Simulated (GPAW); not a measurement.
# TaNbCN (R3m) in GPAW: band structure with PBEsol

Aim: the band structure of TaNbCN with PBEsol.

All numbers are computed with GPAW 26.7.0; they aren't measurements. Logs are shortened: lines on timing, memory, paths and dates and some standing lists are left out, and cuts for length are marked. The log counts tension as positive stress, the text compression.

## (1) The structure

The structure is trigonal, space group R3m (No. 160). Conventional cell: a = 3.165 Å, b = 3.165 Å, c = 15.575 Å, α = 90.00°, β = 90.00°, γ = 120.00°. Ta (site symmetry 3m) is surrounded by 3 C at 2.17 Å and 3 N at 2.26 Å. Around Nb (site symmetry 3m) lie 3 C at 2.19 Å and 3 N at 2.35 Å. N (site symmetry 3m) has 3 Ta at 2.26 Å and 3 Nb at 2.35 Å as nearest neighbours. Around C (site symmetry 3m) lie 3 Ta at 2.17 Å and 3 Nb at 2.19 Å.

The cell comes from a database or a generator and needn't be the stable form of this composition.

## (2) Band structure, PBEsol

The input, run.py:

```python
from ase import Atoms
from ase.dft.bandgap import bandgap
from ase.io import write
from ase.units import GPa
from gpaw import GPAW, PW, setup_paths

setup_paths.insert(0, '.')

atoms = Atoms(['Ta', 'Nb', 'N', 'C'],
              cell=[[1.5824522667, 0.9136292421, 5.1917773755],
                    [-1.5824522667, 0.9136292421, 5.1917773755],
                    [0.0, -1.8272584843, 5.1917773755]],
              scaled_positions=[[0.255902, 0.255902, 0.255902],
                                [0.742451, 0.742451, 0.742451],
                                [0.503931, 0.503931, 0.503931],
                                [0.997717, 0.997717, 0.997717]],
              pbc=True)

calc = GPAW(mode=PW(800),
            xc='PBEsol',
            kpts={'size': (7, 7, 7), 'gamma': True},
            occupations={'name': 'fermi-dirac', 'width': 0.05},
            nbands=33,
            convergence={'density': 1e-05, 'energy': 1e-05},
            maxiter=150,
            txt='gpaw.txt')
atoms.calc = calc
energy = atoms.get_potential_energy()
forces = atoms.get_forces()
stress = atoms.get_stress()
calc.write('gs.gpw')
write('result.traj', atoms)
print(f'Energy: {energy:.6f} eV')
print('Forces (eV/A):')
print(forces.round(4))
print('Stress (GPa):', (stress / GPa).round(3))
print('Fermi level:', round(calc.get_fermi_level(), 4), 'eV')
print(f'Gap: {bandgap(calc)[0]:.4f} eV, direct: {bandgap(calc, direct=True)[0]:.4f} eV')

path = atoms.cell.bandpath('GLB1,BZGX,QFP1Z,LP', npoints=100, eps=1e-4)
bs_calc = calc.fixed_density(kpts=path, symmetry='off', nbands=47,
                             convergence={'bands': 'CBM+6.0', 'eigenstates': 1e-6}, txt='bands.txt')
bs = bs_calc.band_structure()
bs.write('bs.json')
print(f'Gap on the path: {bandgap(bs_calc)[0]:.4f} eV')
```

Potentials or basis: PAW data sets generated in the run's folder for this functional, pw.

Launch:

```
$ gpaw-setup -f PBEsol C N Nb Ta
$ OMP_NUM_THREADS=1 python run.py
```

gpaw.txt:

```text
__  _  _
 | _ |_)|_||  |
 |__||  | ||/\| - 26.7.0

Input parameters:
  mode=PW(ecut=800.0),
  convergence={'density': 1e-05, 'energy': 1e-05},
  kpts=MonkhorstPack(size=(7, 7, 7), gamma=True),
  maxiter=150,
  nbands=33,
  occupations=Occupations(name='fermi-dirac', width=0.05),
  xc=XC(name='PBEsol')

Diagonalizing LCAO Hamiltonian
Converting LCAO to pw mode

       C

       Nb

       N

       Ta

Atoms  # Å, Bohr magnetons
|   | symbol |         x |         y |         z |    initial magnetic moments |
|---|--------|-----------|-----------|-----------|-----------------------------|
| 0 |     Ta | -0.000000 | -0.000000 |  3.985759 | ( 0.0000,  0.0000,  0.0000) |
| 1 |     Nb | -0.000000 | -0.000000 | 11.563921 | ( 0.0000,  0.0000,  0.0000) |
| 2 |      N | -0.000000 | -0.000000 |  7.848893 | ( 0.0000,  0.0000,  0.0000) |
| 3 |      C |  0.000000 | -0.000000 | 15.539774 | ( 0.0000,  0.0000,  0.0000) |

Unit cell  # Å
| periodic |         x |         y |        z |  lengths |    angles |
|----------|-----------|-----------|----------|----------|-----------|
|      yes |  1.582452 |  0.913629 | 5.191777 | 5.503946 | 33.418159 |
|      yes | -1.582452 |  0.913629 | 5.191777 | 5.503946 | 33.418159 |
|      yes |  0.000000 | -1.827258 | 5.191777 | 5.503946 | 33.418159 |

Number of symmetries: 6
Symmetry operations  # r_c * U_cc + t_c -> r_c
|   | kind |            matrix            |
|---|------|------------------------------|
| 0 |  E   |  1, 0, 0,  0, 1, 0,  0, 0, 1 |
| 1 |  σ   |  1, 0, 0,  0, 0, 1,  0, 1, 0 |
| 2 |  σ   |  0, 1, 0,  1, 0, 0,  0, 0, 1 |
| 3 |  C3  |  0, 1, 0,  0, 0, 1,  1, 0, 0 |
| 4 |  C3  |  0, 0, 1,  1, 0, 0,  0, 1, 0 |
| 5 |  σ   |  0, 0, 1,  0, 1, 0,  1, 0, 0 |

BZ-sampling:
  Number of BZ points: 343
  Number of IBZ points: 44

  Monkhorst-Pack size: [7, 7, 7]
  Monkhorst-Pack shift: [0, 0, 0]

K-points  # in reciprocal-cell coordinates
|     |                                coordinates |     weight |
|-----|--------------------------------------------|------------|
|   0 | (  0.00000000,   0.00000000,   0.00000000) | 0.00291545 |
|   1 | (  0.14285714,   0.00000000,  -0.14285714) | 0.01749271 |
|   2 | (  0.14285714,   0.00000000,   0.00000000) | 0.01749271 |
|   3 | (  0.14285714,   0.14285714,  -0.14285714) | 0.01749271 |
|   4 | (  0.14285714,   0.14285714,   0.00000000) | 0.01749271 |
|   5 | (  0.14285714,   0.14285714,   0.14285714) | 0.00583090 |
|   6 | (  0.28571429,  -0.14285714,  -0.14285714) | 0.01749271 |
|   7 | (  0.28571429,   0.00000000,  -0.28571429) | 0.01749271 |
|   8 | (  0.28571429,   0.00000000,  -0.14285714) | 0.03498542 |
|   9 | (  0.28571429,   0.00000000,   0.00000000) | 0.01749271 |
| ... |                                            |            |
|  43 | (  0.42857143,   0.42857143,   0.42857143) | 0.00583090 |

Plane wave coefficients: 2339
Cutoff: 800.0 eV

Spin-components: 1 (collinear spins)
Bands:           33
Projectors:      22
Spin-degeneracy: 2
Datatype:        complex128

Parallelization:
  kpt:    1
  domain: 1
  band:   1

Density:
  Valence electrons: 35.0
  Components: 1
  Grid points: [36 36 36]
  Charge: 0.0  # |e|

Potential:
  Grid points: [36 36 36]

species:
  Ta:
    name:    Tantalum
    Z:       73.0
    valence: 13
    core:    60
    charge:  0.0  # [|e|]
    compensation charges:
      type: gauss
      rc: 0.42  # [Å]
      lmax: 2
    cutoffs:
      filter: 2.36  # [Å]
      core: 3.45  # [Å]
    projectors
    | kind |    occ | energy [eV] | rcut [Å] |
    |------|--------|-------------|----------|
    |   5s |  2.000 |     -72.818 |    1.365 |
    |   6s |  2.000 |      -5.457 |    1.365 |
    |   5p |  6.000 |     -39.444 |    1.349 |
    |   6p |  0.000 |      -1.369 |    1.349 |
    |   5d |  3.000 |      -3.632 |    1.307 |
    |    d |        |      23.579 |    1.307 |

    Using partial waves for Ta as LCAO basis

  Nb:
    name:    Niobium
    Z:       41.0
    valence: 13
    core:    28
    charge:  0.0  # [|e|]
    compensation charges:
      type: gauss
      rc: 0.40  # [Å]
      lmax: 2
    cutoffs:
      filter: 2.35  # [Å]
      core: 1.51  # [Å]
    projectors
    | kind |    occ | energy [eV] | rcut [Å] |
    |------|--------|-------------|----------|
    |   4s |  2.000 |     -58.318 |    1.323 |
    |   5s |  1.000 |      -4.011 |    1.323 |
    |   4p |  6.000 |     -34.497 |    1.323 |
    |   5p |  0.000 |      -1.086 |    1.323 |
    |   4d |  4.000 |      -3.056 |    1.244 |
    |    d |        |      24.155 |    1.244 |

    Using partial waves for Nb as LCAO basis

  N:
    name:    Nitrogen
    Z:       7.0
    valence: 5
    core:    2
    charge:  0.0  # [|e|]
    compensation charges:
      type: gauss
      rc: 0.18  # [Å]
      lmax: 2
    cutoffs:
      filter: 1.11  # [Å]
      core: 0.96  # [Å]
    projectors
    | kind |    occ | energy [eV] | rcut [Å] |
    |------|--------|-------------|----------|
    |   2s |  2.000 |     -18.455 |    0.603 |
    |   2p |  3.000 |      -7.035 |    0.529 |
    |    s |        |       8.756 |    0.603 |
    |    p |        |      20.177 |    0.529 |
    |    d |        |       0.000 |    0.577 |

    Using partial waves for N as LCAO basis

  C:
    name:    Carbon
    Z:       6.0
    valence: 4
    core:    2
    charge:  0.0  # [|e|]
    compensation charges:
      type: gauss
      rc: 0.20  # [Å]
      lmax: 2
    cutoffs:
      filter: 1.14  # [Å]
      core: 1.14  # [Å]
    projectors
    | kind |    occ | energy [eV] | rcut [Å] |
    |------|--------|-------------|----------|
    |   2s |  2.000 |     -13.648 |    0.635 |
    |   2p |  2.000 |      -5.232 |    0.635 |
    |    s |        |      13.563 |    0.635 |
    |    p |        |      21.979 |    0.635 |
    |    d |        |       0.000 |    0.635 |

    Using partial waves for C as LCAO basis

Reference energy: -530393.684362  # eV

eigensolver:
  PPCG
  Converge bands: occupied
  niter=2

density mixing:
  MSR1-Mixer
  Pratt-step length: 0.05
  Maximum mixing coefficient: 0.75
  Old densities: 10
  SVD Regularization: 0.005
  Good broyden scale: 1.0
  Trust region scale: 1.0
  Backstep threshold: 4.0
  History deletion threshold: 6.0
  Fourier metric: weight=20.0, sigma=0.015

occupation numbers:
  Fermi-Dirac:
    width: 0.0500  # eV

poisson solver:
  ecut: 6400.0  # eV

xc functional:
  name: PBEsol with 2 nearest neighbor stencil

convergence criteria:
- Maximum integral of absolute [dens]ity change: 1e-05 electrons / valence electron
- Maximum [total energy] change in last 3 cyles: 1e-05 eV / valence electron
- Maximum integral of absolute [eigenst]ate change: 4e-08 eV^2 / valence electron
maximum number of iterations: 150

SCF iterations
|iter     | |      energy | eigst |  dens |
|---------|-|-------------|-------|-------|
|iter:   1| |  -49.486391 | +0.22 |       |
|iter:   2| |  -47.671261 | -1.94 | -0.83 |
|iter:   3| |  -43.750859 | -0.89 | -0.89 |
|iter:   4| |  -43.811689 | -2.29 | -1.54 |
|iter:   5| |  -43.689450 | -2.87 | -1.59 |
|iter:   6| |  -43.689041 | -3.15 | -1.89 |
|iter:   7| |  -43.688932 | -4.66 | -2.88 |
|iter:   8| |  -43.688925c| -5.21 | -3.28 |
|iter:   9| |  -43.688879c| -5.84 | -3.43 |
|iter:  10| |  -43.688879c| -7.52c| -4.07 |
|iter:  11| |  -43.688879c| -7.52c| -4.77 |
|iter:  12| |  -43.688879c| -8.59c| -5.49c|

Converged in 12 steps
Energy contributions relative to reference atoms: (reference = -530393.684362)

Energy contributions:
  Kinetic:          15.530075
  Coulomb:         -23.592929
  Zero:             -0.223550
  External:          0.000000
  Xc:              -35.398366
  Entropy:          -0.008221
  Spinorbit:         0.000000
  ----------------------------
  Free energy:     -43.692990
  Extrapolated:    -43.688879

dipole moment: (-0.000000, -0.000000, 29.630782)  # |e|*Ang

Fermi level: 13.571
Eigenvalues  # (at kpt = [0.000, 0.000, 0.000])
| band index |      eig [eV] | occ [0-2] |
|------------|---------------|-----------|
|          0 |       -55.257 |     2.000 |
|        ... |               |           |
|         11 |         7.647 |     2.000 |
|         12 |         7.647 |     2.000 |
|         13 |        11.406 |     2.000 |
|         14 |        11.609 |     2.000 |
|         15 |        11.609 |     2.000 |
|         16 |        12.018 |     2.000 |
[... 8 lines left out ...]
|         25 |        19.115 |     0.000 |
|         26 |        21.999 |     0.000 |
|        ... |               |           |
|         32 |        36.242 |     0.000 |

No gap
No difference between direct/indirect transitions

Forces  # eV/Ang
|        x |        y |        z |
|----------|----------|----------|
|  0.00000 |  0.00000 | -0.09344 |  # Ta   0
| -0.00000 | -0.00000 |  0.00950 |  # Nb   1
| -0.00000 |  0.00000 | -0.24155 |  # N    2
|  0.00000 | -0.00000 |  0.32580 |  # C    3

Stress tensor  # eV/Ang^3
|         x |        y |         z |
|-----------|----------|-----------|
|  0.073065 | 0.000000 | -0.000000 |
|  0.000000 | 0.073065 |  0.000000 |
| -0.000000 | 0.000000 |  0.078439 |

# Writing to gs.gpw (mode='')
```

It took 5.1 min on 1 thread of Arm Neoverse V2, shared host; peak memory 0.65 GiB.

Results:

| Item | Value |
| --- | --- |
| Free energy | -43.6930 eV |
| Pressure | -12.0 GPa |
| Largest force | 0.326 eV/Å |
| Band gap along the path | none (metal or under the smearing width) |

Forces in eV/Å, atoms in the order of the input:
```
Ta   0.000  0.000 -0.093
Nb   0.000  0.000  0.010
N    0.000  0.000 -0.242
C    0.000  0.000  0.326
```

Stress tensor (GPa, compression positive):
```
-11.71   0.00   0.00
  0.00 -11.71   0.00
  0.00   0.00 -12.57
```

Levels at the corners of the path, in eV from the Fermi level:
```csv
point,band 13,band 14,band 15,band 16,band 17,band 18,band 19,band 20,band 21,band 22
Γ,-5.92,-2.16,-1.96,-1.96,-1.55,-1.55,-1.30,0.36,0.36,2.21
L,-5.55,-4.87,-4.82,-4.50,-2.09,0.15,2.20,2.75,2.99,3.14
B1,-5.61,-5.24,-5.09,-4.47,-0.46,-0.12,1.42,2.21,2.80,2.95
B,-5.61,-5.24,-5.09,-4.47,-0.46,-0.12,1.42,2.21,2.80,2.95
Z,-4.96,-4.96,-4.36,-4.36,-0.62,-0.62,-0.19,0.66,0.78,0.78
Γ,-5.92,-2.16,-1.96,-1.96,-1.55,-1.55,-1.30,0.36,0.36,2.21
X,-5.61,-5.27,-5.07,-4.48,-0.45,0.39,0.93,2.19,2.79,3.01
Q,-5.61,-5.27,-5.07,-4.48,-0.45,0.39,0.93,2.19,2.79,3.01
F,-5.89,-4.75,-4.48,-2.86,-2.76,1.95,2.05,2.13,2.87,3.24
P1,-5.77,-4.99,-4.51,-3.01,-2.84,1.72,1.90,2.25,2.67,3.27
Z,-4.96,-4.96,-4.36,-4.36,-0.62,-0.62,-0.19,0.66,0.78,0.78
L,-5.55,-4.87,-4.82,-4.50,-2.09,0.15,2.20,2.75,2.99,3.14
P,-5.77,-4.99,-4.51,-3.01,-2.84,1.72,1.90,2.25,2.67,3.27
```

Caveat: spin-orbit coupling is left out, which moves the levels of the heavy elements; the program warned that so skewed a cell can give wrong results.
